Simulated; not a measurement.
# Li2CuO2 (Immm): from the listed cell to zero pressure, part 4 of 4

Where does the pressure of Li2CuO2 (Immm) vanish?

DFT PBE+U (U_eff = 4 eV on Cu 3d), scalar-relativistic, plane waves, PAW. The steps go on from the part before.

## Step 6: Volume adjusted, run 5

input.yaml reads:

```yaml
crystal:
  lattice:
    - [-1.4537607433, 1.8488660424, 4.6886898353]
    - [1.4537607433, -1.8488660424, 4.6886898353]
    - [1.4537607433, 1.8488660424, -4.6886898353]
  atoms:
    - { symbol: Li, position: [0.7893042295, 0.2893042295, 0.5] }
    - { symbol: Li, position: [0.2106957705, 0.7106957705, 0.5] }
    - { symbol: Cu, position: [0.5, 0.0, 0.5], spin: 0.65 }
    - { symbol: O, position: [0.3555042053, 0.3555042053, 0.0] }
    - { symbol: O, position: [0.6444957947, 0.6444957947, 0.0] }
basis:
  ecutwfc: 420
  ecutrho_ratio: 4
kpoints:
  mp_grid: { grid: [8, 8, 8] }
hamiltonian:
  xc: pbe
  hubbard:
    sites:
      - { species: Cu, l: d, u_eff: 4.0, starting_ns: start.occupation_matrices }
    ns_hold: { iters: 6 }
scf:
  occupations: { method: gaussian, width: 0.05 }
  lower_state_search: "off"
output:
  forces: true
  stress: true
  eigenvalues: true
  populations: true
magnetization:
  spin_polarized: true
relax:
  f_tol: 0.01
  max_steps: 40
  cell: { stress_tol: 0.1, fix: [volume] }
```

The open shells start from the occupation matrices of the run at the neighbouring geometry (file start.occupation_matrices).

Launch:

```
$ dft run input.yaml --threads 4 --pin off --max-ram 10240MiB --backend cpu --events-out ev --progress --plain --runs-dir out
```

Standard output (excerpt; [...] marks lines left out):

```text
Warning: RAYON_NUM_THREADS=4 ignored (pool sized by the plan → 4); use --threads N
[...]
Li: projections on atomic orbitals take those of the free atom 1s2 2s1, of charge +0.00 (hamiltonian.pseudopotentials.projection_atoms); the dataset's partial waves leave at most 8.9e-11 of an orbital's norm unspanned inside its sphere
[...]
    - { symbol: Cu, position: [0.5, -9.91233922237259e-35, 0.5] }
    - { symbol: O, position: [0.35563438485757143, 0.35563438485757143, 1.0365367219023179e-34] }
    - { symbol: O, position: [0.6443656151424285, 0.6443656151424285, 1.895681828472175e-34] }
--- Löwdin populations: 5 sites ---
  site symbol       q [e]    m [muB]
     0     Li      2.2859    -0.0007
     1     Li      2.2859    -0.0007
     2     Cu     17.9701     0.5168
     3      O      7.0991     0.2391
     4      O      7.0991     0.2391
  spilling = 0.007024 (of n_electrons = 37.000000)
```

It took 15 s on 4 threads of Intel Xeon Platinum 8488C (Sapphire Rapids), shared host; peak memory 0.62 GiB.

Relaxation path:

| step | energy from step 1 (meV/atom) | largest force component (eV/Å) | pressure (GPa) | volume (Å³/atom) |
| --- | --- | --- | --- | --- |
| 1 | 0.0 | 0.041 | -0.10 | 10.082 |
| 2 | 0.0 | 0.023 | -0.04 | 10.082 |
| 3 | -0.1 | 0.004 | 0.05 | 10.082 |
| 4 | -0.1 | 0.004 | 0.05 | 10.082 |

Step 1 is the start. Step 4 repeats the geometry before it on a plane-wave basis chosen anew for the final cell, which leaves the energy as it was.

Result: volume 10.082 Å³/atom, pressure 0.05 GPa, mesh gap 0.65 eV, moments in the atoms' spheres Cu 0.59; O 0.19 μB.

## Step 7: The same volume, run 6

input.yaml reads:

```yaml
crystal:
  lattice:
    - [-1.4518660766, 1.8525126926, 4.6855668384]
    - [1.4518660766, -1.8525126926, 4.6855668384]
    - [1.4518660766, 1.8525126926, -4.6855668384]
  atoms:
    - { symbol: Li, position: [0.7892777082, 0.2892777082, 0.5] }
    - { symbol: Li, position: [0.2107222918, 0.7107222918, 0.5] }
    - { symbol: Cu, position: [0.5, 0.0, 0.5], spin: 0.65 }
    - { symbol: O, position: [0.3556343849, 0.3556343849, 0.0] }
    - { symbol: O, position: [0.6443656151, 0.6443656151, 0.0] }
basis:
  ecutwfc: 420
  ecutrho_ratio: 4
kpoints:
  mp_grid: { grid: [10, 10, 10] }
hamiltonian:
  xc: pbe
  hubbard: { sites: [{ species: Cu, l: d, u_eff: 4.0 }] }
scf:
  occupations: { method: gaussian, width: 0.05 }
  lower_state_search: "off"
output:
  forces: true
  stress: true
  eigenvalues: true
  populations: true
magnetization:
  spin_polarized: true
relax:
  f_tol: 0.01
  max_steps: 40
  cell: { stress_tol: 0.1, fix: [volume] }
checkpoint:
  read: start.run
  write: ck
  compress: false
  write_wavefunctions: false
  write_every: 100000
```

It reads its starting density from start.run, saved by an earlier run on this cell.

Launch:

```
$ dft run input.yaml --threads 4 --pin off --max-ram 10240MiB --backend cpu --events-out ev --progress --plain --runs-dir out
```

Standard output (excerpt; [...] marks lines left out):

```text
Warning: checkpoint.read: spin seed differs: saved b4386364b9b3…, current ea261de7c21f…; the loaded state replaces the seed-built initial guess (but the starting_ns of a DFT+U solve that opens without the state's occupation matrices), so the run may converge into the producing seed's [...]
Warning: RAYON_NUM_THREADS=4 ignored (pool sized by the plan → 4); use --threads N
[...]
Li: projections on atomic orbitals take those of the free atom 1s2 2s1, of charge +0.00 (hamiltonian.pseudopotentials.projection_atoms); the dataset's partial waves leave at most 8.9e-11 of an orbital's norm unspanned inside its sphere
[...]
    - [1.4518660766, -1.8525126926, 4.6855668384]
    - [1.4518660766, 1.8525126926, -4.6855668384]
  atoms:
    - { symbol: Li, position: [0.7892777082, 0.2892777082, 0.5] }
    - { symbol: Li, position: [0.21072229180000007, 0.7107222918, 0.5] }
    - { symbol: Cu, position: [0.5, 0.0, 0.5] }
    - { symbol: O, position: [0.3556343849, 0.3556343849, 0.0] }
    - { symbol: O, position: [0.6443656151, 0.6443656151, 0.0] }
--- Löwdin populations: 5 sites ---
  site symbol       q [e]    m [muB]
     0     Li      2.2859    -0.0007
     1     Li      2.2859    -0.0007
     2     Cu     17.9701     0.5168
     3      O      7.0991     0.2391
     4      O      7.0991     0.2391
  spilling = 0.007024 (of n_electrons = 37.000000)
```

Wall time 8.3 s (4 threads of Intel Xeon Platinum 8488C (Sapphire Rapids), shared host); peak memory 0.77 GiB.

The steps of the relaxation:

| step | energy from step 1 (meV/atom) | largest force component (eV/Å) | pressure (GPa) | volume (Å³/atom) |
| --- | --- | --- | --- | --- |
| 1 | 0.0 | 0.004 | 0.05 | 10.082 |
| 2 | 0.0 | 0.004 | 0.05 | 10.082 |

Step 1 is the start. Step 2 repeats the geometry before it on a plane-wave basis chosen anew for the final cell, which leaves the energy as it was. The run keeps the 8 symmetry operations that it found, so it can't reach a distortion that breaks them.

Read off: volume 10.082 Å³/atom, pressure 0.05 GPa, mesh gap 0.65 eV, moments in the atoms' spheres Cu 0.59; O 0.19 μB.

## Step 8: A new volume, run 7

Changes to input.yaml since step 7:

```diff
@@ -2,5 +2,5 @@
   lattice:
-    - [-1.4518660766, 1.8525126926, 4.6855668384]
-    - [1.4518660766, -1.8525126926, 4.6855668384]
-    - [1.4518660766, 1.8525126926, -4.6855668384]
+    - [-1.4537993227, 1.8549794235, 4.6918059494]
+    - [1.4537993227, -1.8549794235, 4.6918059494]
+    - [1.4537993227, 1.8549794235, -4.6918059494]
   atoms:
@@ -18,3 +18,6 @@
   xc: pbe
-  hubbard: { sites: [{ species: Cu, l: d, u_eff: 4.0 }] }
+  hubbard:
+    sites:
+      - { species: Cu, l: d, u_eff: 4.0, starting_ns: start.occupation_matrices }
+    ns_hold: { iters: 6 }
 scf:
@@ -33,7 +36 @@
   cell: { stress_tol: 0.1, fix: [volume] }
-checkpoint:
-  read: start.run
-  write: ck
-  compress: false
-  write_wavefunctions: false
-  write_every: 100000
```

start.occupation_matrices holds the open shells' occupation matrices from the neighbouring geometry.

Launch:

```
$ dft run input.yaml --threads 4 --pin off --max-ram 10240MiB --backend cpu --events-out ev --progress --plain --runs-dir out
```

Standard output (excerpt; [...] marks lines left out):

```text
Warning: RAYON_NUM_THREADS=4 ignored (pool sized by the plan → 4); use --threads N
[...]
Li: projections on atomic orbitals take those of the free atom 1s2 2s1, of charge +0.00 (hamiltonian.pseudopotentials.projection_atoms); the dataset's partial waves leave at most 8.9e-11 of an orbital's norm unspanned inside its sphere
[...]
    - { symbol: Cu, position: [0.5, 4.465186527057909e-21, 0.5] }
    - { symbol: O, position: [0.3556521938415853, 0.3556521938415853, 3.066432547151668e-20] }
    - { symbol: O, position: [0.6443478061584148, 0.6443478061584148, 4.8525032967450936e-20] }
--- Löwdin populations: 5 sites ---
  site symbol       q [e]    m [muB]
     0     Li      2.2860    -0.0007
     1     Li      2.2860    -0.0007
     2     Cu     17.9706     0.5167
     3      O      7.0987     0.2392
     4      O      7.0987     0.2392
  spilling = 0.007029 (of n_electrons = 37.000000)
```

It took 25 s on 4 threads of Intel Xeon Platinum 8488C (Sapphire Rapids), shared host; peak memory 0.79 GiB.

Relaxation path:

| step | energy from step 1 (meV/atom) | largest force component (eV/Å) | pressure (GPa) | volume (Å³/atom) |
| --- | --- | --- | --- | --- |
| 1 | 0.0 | 0.014 | -0.35 | 10.122 |
| 2 | 0.0 | 0.007 | -0.33 | 10.122 |
| 3 | 0.0 | 0.002 | -0.28 | 10.122 |
| 4 | 0.0 | 0.002 | -0.28 | 10.122 |

Step 1 is the start. Step 4 repeats the geometry before it on a plane-wave basis chosen anew for the final cell, which leaves the energy as it was.

Read off: volume 10.122 Å³/atom, pressure -0.28 GPa, mesh gap 0.65 eV, moments in the atoms' spheres Cu 0.59; O 0.19 μB.

## Step 9: Next volume, run 8

input.yaml reads:

```yaml
crystal:
  lattice:
    - [-1.4513407474, 1.8547748807, 4.6843920971]
    - [1.4513407474, -1.8547748807, 4.6843920971]
    - [1.4513407474, 1.8547748807, -4.6843920971]
  atoms:
    - { symbol: Li, position: [0.789155933, 0.289155933, 0.5] }
    - { symbol: Li, position: [0.210844067, 0.710844067, 0.5] }
    - { symbol: Cu, position: [0.5, 0.0, 0.5], spin: 0.65 }
    - { symbol: O, position: [0.3556521938, 0.3556521938, 0.0] }
    - { symbol: O, position: [0.6443478062, 0.6443478062, 0.0] }
basis:
  ecutwfc: 420
  ecutrho_ratio: 4
kpoints:
  mp_grid: { grid: [10, 10, 10] }
hamiltonian:
  xc: pbe
  hubbard:
    sites:
      - { species: Cu, l: d, u_eff: 4.0, starting_ns: start.occupation_matrices }
    ns_hold: { iters: 6 }
scf:
  occupations: { method: gaussian, width: 0.05 }
  lower_state_search: "off"
output:
  forces: true
  stress: true
  eigenvalues: true
  populations: true
magnetization:
  spin_polarized: true
relax:
  f_tol: 0.01
  max_steps: 40
  cell: { stress_tol: 0.1, fix: [volume] }
```

start.occupation_matrices holds the open shells' occupation matrices from the neighbouring geometry.

Launch:

```
$ dft run input.yaml --threads 4 --pin off --max-ram 10240MiB --backend cpu --events-out ev --progress --plain --runs-dir out
```

Standard output (excerpt; [...] marks lines left out):

```text
Warning: RAYON_NUM_THREADS=4 ignored (pool sized by the plan → 4); use --threads N
[...]
Li: projections on atomic orbitals take those of the free atom 1s2 2s1, of charge +0.00 (hamiltonian.pseudopotentials.projection_atoms); the dataset's partial waves leave at most 8.9e-11 of an orbital's norm unspanned inside its sphere
[...]
    - { symbol: O, position: [0.35562352714946605, 0.35562352714946605, -6.5148222042308924e-21] }
    - { symbol: O, position: [0.644376472850534, 0.644376472850534, -2.6247385014455197e-20] }
--- Löwdin populations: 5 sites ---
  site symbol       q [e]    m [muB]
     0     Li      2.2859    -0.0007
     1     Li      2.2859    -0.0007
     2     Cu     17.9699     0.5169
     3      O      7.0992     0.2390
     4      O      7.0992     0.2390
  spilling = 0.007025 (of n_electrons = 37.000000)
```

It took 19 s on 4 threads of Intel Xeon Platinum 8488C (Sapphire Rapids), shared host; peak memory 0.76 GiB.

Step by step:

| step | energy from step 1 (meV/atom) | largest force component (eV/Å) | pressure (GPa) | volume (Å³/atom) |
| --- | --- | --- | --- | --- |
| 1 | 0.0 | 0.015 | 0.06 | 10.088 |
| 2 | 0.0 | 0.009 | 0.04 | 10.088 |
| 3 | 0.0 | 0.009 | 0.04 | 10.088 |

Step 1 is the start. Step 3 repeats the geometry before it on a plane-wave basis chosen anew for the final cell, which leaves the energy as it was.

This gives: volume 10.088 Å³/atom, pressure 0.04 GPa, mesh gap 0.65 eV, moments in the atoms' spheres Cu 0.59; O 0.19 μB.

## Step 10: The runs together

| run | functional | volume (Å³/atom) | pressure (GPa) | energy from the first of its functional (meV/atom) | k mesh |
| --- | --- | --- | --- | --- | --- |
| 1 | PBE | 9.802 | 3.65 | 0.0 | 6×6×6 |
| 2 | PBE | 9.802 | 3.65 | 0.0 | 8×8×8 |
| 3 | PBE | 9.802 | 2.72 | -2.9 | 8×8×8 |
| 4 | PBE | 9.980 | 0.94 | -4.9 | 8×8×8 |
| 5 | PBE | 10.082 | 0.05 | -5.2 | 8×8×8 |
| 6 | PBE | 10.082 | 0.05 | -5.2 | 10×10×10 |
| 7 | PBE | 10.122 | -0.28 | -5.2 | 10×10×10 |
| 8 | PBE | 10.088 | 0.04 | -5.2 | 10×10×10 |

## Step 11: Results

This closing draws on all 4 parts. Changes of volume or cell count from the first structure of part 1.

| quantity | value |
| --- | --- |
| volume | 10.088 Å³/atom |
| pressure | 0.04 GPa |
| conventional cell | a = 2.903 Å, b = 3.709 Å, c = 9.368 Å, α = 90.00°, β = 90.00°, γ = 90.00° |
| gap on the mesh | 0.65 eV |
| moments in the spheres | Cu 0.59; O 0.19 μB |

The volume went from 9.80 to 10.09 Å³/atom (+2.9 %), where 0.04 GPa is left. Only the order of the starting moments is followed; others weren't tried in this session. With a Hubbard U or exact exchange the result depends on the state in which the open shell ends, and a lower one can't be excluded.
